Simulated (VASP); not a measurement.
The system is Si.

```
Si
1.0
     2.62054    0.00000    0.00000
    -1.31027    2.26946    0.00000
     0.00000    0.00000    2.46635
Si
1
Direct
  0.00000 0.00000 0.00000
```

This isn't the form of Si at room conditions, which is diamond.

```yaml
Program: VASP 6.6.1
Task: relaxation of cell and atoms
Functional: BLYP
Potentials_or_basis: VASP PAW PBE potentials, release 64 (Si)
Cutoff: 600 eV
k_mesh: 12 × 12 × 11
Occupations: fermi-dirac, width 0.05 eV
Spin: no spin polarisation
```

At the start: pressure 10.8 GPa; volume 14.67 Å³/atom.

Problem. Where does the relaxation end?

Solution. Over 7 steps the energy falls by 51.0 meV/atom and the volume is 16.37 Å³/atom (+11.6 %); space group P6/mmm (No. 191, to 0.05 Å).

Step by step:
```
step  energy change (eV)  largest force (eV/Å)  pressure (GPa)  volume (Å³)
   1              0.0000                0.0000           10.77        14.67
   2             -0.0472                0.0000           -1.89        16.86
   3             -0.0505                0.0000            0.12        16.34
   4             -0.0505                0.0000           -0.02        16.37
   5             -0.0509                0.0000           -0.18        16.41
   6             -0.0509                0.0000           -0.17        16.41
   7             -0.0510                0.0000            0.00        16.37
```

Final structure:
```
CELL_PARAMETERS angstrom
2.71648 0.00000 0.00000
-1.35824 2.35254 0.00000
0.00000 0.00000 2.56145
ATOMIC_POSITIONS crystal
Si 0.00000 0.00000 0.00000
```

Caveat: the PAW data sets were made with another functional, which shifts forces and pressure a little.

Cost: the BLYP cell relaxation behind this took 34 s of wall time on one MPI rank of Intel Xeon Platinum 8488C (Sapphire Rapids). Launch command: `mpirun -np 1 vasp_std > vasp.out`. The host was shared with other jobs.
